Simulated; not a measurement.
# ScCuO2: further runs on the relaxed cell

One table from this session's results is given with a row withheld; the runs are named, their logs left out.

Program: an electronic-structure code. Level of theory: DFT LDA, scalar-relativistic, plane waves, PAW. These are calculated values, not measurements.

### The starting structure

It takes space group R-3m (No. 166, trigonal). The conventional cell has a = 3.167 Å, b = 3.167 Å, c = 16.757 Å, α = 90.00°, β = 90.00°, γ = 120.00°. Sc (site symmetry -3m) is surrounded by 6 O at 2.09 Å. Cu (site symmetry -3m) has 2 O at 1.79 Å in its first shell of neighbours. Around O (site symmetry 3m) lie 1 Cu at 1.79 Å and 3 Sc at 2.09 Å.

Coordinates:

```
CELL_PARAMETERS angstrom
1.58367 0.91433 5.58552
-1.58367 0.91433 5.58552
0.00000 -1.82866 5.58552
ATOMIC_POSITIONS crystal
Sc 0.50000 0.50000 0.50000
Cu 0.00000 0.00000 0.00000
O 0.10672 0.10672 0.10672
O 0.89328 0.89328 0.89328
```

It is the result of an earlier relaxation at this level (volume 12.13 Å³/atom; gap on the mesh: 2.18 eV).

The first run:

Input file input.yaml:

```yaml
crystal:
  lattice:
    - [1.5676696048, 0.9050944684, 5.5290948407]
    - [-1.5676696048, 0.9050944684, 5.5290948407]
    - [0.0, -1.8101889367, 5.5290948407]
  atoms:
    - { symbol: Sc, position: [0.5, 0.5, 0.5] }
    - { symbol: Cu, position: [0.0, 0.0, 0.0] }
    - { symbol: O, position: [0.1067194999, 0.1067194999, 0.1067194999] }
    - { symbol: O, position: [0.8932805001, 0.8932805001, 0.8932805001] }
basis:
  ecutwfc: 420
kpoints:
  mp_grid: { grid: [12, 12, 12] }
hamiltonian:
  xc: lda
scf:
  occupations: { method: gaussian, width: 0.02 }
output:
  forces: true
  stress: true
  eigenvalues: true
relax:
  adjacent_minimum: "off"
  f_tol: 0.01
  max_steps: 30
  cell: { stress_tol: 0.1, fix: [volume] }
```

Command:

```bash
> dft run input.yaml --threads 1 --pin off --max-ram 2560MiB --backend cpu --events-out ev --progress --plain --runs-dir out
```

Steps of the session up to this table: Volume × 0.97; The cell scaled to 1.03 of its volume; Point at V/V0 = 0.94; Volume × 1.06; The cell scaled to 0.91 of its volume; The cell scaled to 1.10 of its volume; Volume × 0.88.

One of the session's tables, all rows but one given; the rest of the session is left out.

It belongs to the step «Equation of state». 

```
volume (Å³/atom)  energy above the lowest point (meV/atom)  pressure (GPa)  gap on the mesh (eV)
          10.676                                     102.3           24.91                  1.94
          11.040                                      54.6           17.27                  2.02
          11.404                                      23.0           10.66                  2.09
          11.768                                       5.5            4.94                  2.14
          12.132                                       0.0            0.00                  2.18
          12.496                                       4.9           -4.29                  2.20
          12.860                                         ?               ?                     ?
          13.345                                      49.4          -12.09                  2.22
```

**Question.** Estimate the row for volume (Å³/atom) = 12.860.

Worked estimate for «energy above the lowest point (meV/atom)». A straight line through the neighbours (12.496, 4.9) and (13.345, 49.4) gives 4.9 + (49.4 − 4.9) × (12.860 − 12.496) / (13.345 − 12.496) = 24.0; a parabola fitted to 3 rows on both sides gives 18.3.

The run gave: energy above the lowest point (meV/atom): 18.9; pressure (GPa): -7.96; gap on the mesh (eV): 2.22. In «energy above the lowest point (meV/atom)» the line misses by +5.1 and the parabola by -0.6.

Wall times with 4 atoms in the input, where recorded: LDA fixed-volume relaxation (7 runs), 58 to 70 s each; LDA cell relaxation, 74 s. They ran on one thread of Arm Neoverse V1. The times give a sense of scale, and aren't a controlled comparison. The hosts were shared, and the program was a development build.
